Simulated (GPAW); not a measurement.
## KIO3 in GPAW: convergence with bands over the usual count

Input of the first run (bands over the usual count 0.72); the others differ in this setting and in those tied to it:

File run.py:

```python
from ase.dft.bandgap import bandgap
from ase.io import read, write
from ase.units import GPa
from gpaw import GPAW, PW

atoms = read('POSCAR')

calc = GPAW(mode=PW(800),
            xc='PBE',
            kpts={'size': (4, 4, 4), 'gamma': True},
            occupations={'name': 'fermi-dirac', 'width': 0.05},
            nbands=22,
            convergence={'density': 1e-05, 'energy': 1e-05},
            maxiter=100,
            txt='gpaw.txt')
atoms.calc = calc
energy = atoms.get_potential_energy()
forces = atoms.get_forces()
stress = atoms.get_stress()
calc.write('gs.gpw')
write('result.traj', atoms)
print(f'Energy: {energy:.6f} eV')
print('Forces (eV/A):')
print(forces.round(4))
print('Stress (GPa):', (stress / GPa).round(3))
print('Fermi level:', round(calc.get_fermi_level(), 4), 'eV')
print(f'Gap: {bandgap(calc)[0]:.4f} eV, direct: {bandgap(calc, direct=True)[0]:.4f} eV')
```

File POSCAR:

```
KIO3
1.0
    3.1698000000      1.8300848833      2.6414000000
   -3.1698000000      1.8300848833      2.6414000000
    0.0000000000     -3.6601697666      2.6414000000
I K O
1 1 3
Direct
    0.5000000000      0.5000000000      0.5000000000
    0.0093000000      0.0093000000      0.0093000000
    0.1072000000      0.5442000000      0.5442000000
    0.5442000000      0.5442000000      0.1072000000
    0.5442000000      0.1072000000      0.5442000000
```

Potentials or basis: GPAW PAW data sets (gpaw-data 1.2.1), pw.

Command:

```sh
$ OMP_NUM_THREADS=1 python run.py
```

Hardware: 1 thread of Arm Neoverse V1, with other jobs on the host.

| bands over the usual count | energy less the tightest run, at zero smearing (meV/atom) | SCF cycles | CPU time (s) | peak memory (GiB) |
| --- | --- | --- | --- | --- |
| 0.72 | 0.00 | 11 | 30 | 0.21 |
| 0.8 | 0.00 | 10 | 32 | 0.21 |
| 0.9 | 0.00 | 10 | 35 | 0.22 |
| 1 | 0.00 | 10 | 38 | 0.22 |
| 1.3 | 0.00 | 10 | 50 | 0.23 |
| 1.7 | 0.00 | 11 | 67 | 0.24 |
| 2.5 | 0.00 | 11 | 100 | 0.27 |

Against the tightest run, the energy stays within 1 meV/atom from 0.72 on. The tightest run that finished is the yardstick and may itself not be fully converged.

Caveat, for the tightest run too: the k mesh is coarse; spin-orbit coupling is left out, which moves the levels of the heavy elements; forces of over 1 eV/Å show positions far from the minimum, so gaps and moduli don't describe the material at rest.
